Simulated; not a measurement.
TiTe:

```
Te Ti
1.0
     3.84200    0.00000    0.00000
    -1.92100    3.32727    0.00000
     0.00000    0.00000    6.40300
Te Ti
2 2
Direct
  0.66667 0.33333 0.75000
  0.33333 0.66667 0.25000
  0.00000 0.00000 0.50000
  0.00000 0.00000 0.00000
```

Base run:

- Program: an electronic-structure code
- Functional: r2SCAN
- Potentials or basis: all-electron LAPW, scalar-relativistic
- Cutoff: 231 eV
- Density cutoff: 924 eV
- Basis error allowed: 0.002 eV/atom
- k mesh: 8 × 8 × 4
- Occupations: fermi-dirac, width 0.05 eV
- Spin: no spin polarisation

Its results: pressure 7.6 GPa.

Question: The run is repeated on the same cell with these changes: functional from r2SCAN to PBEsol. What comes out?

Answer: Pressure 3.4 GPa.

Not every run made on this cell is shown here.

Time and hardware: of two timed runs behind this (inputs of 4 atoms), the shorter took 19 s of wall time and the longer 20 s, on 2 threads of Arm Neoverse V2. The hosts were shared with other jobs. The program was a development build.
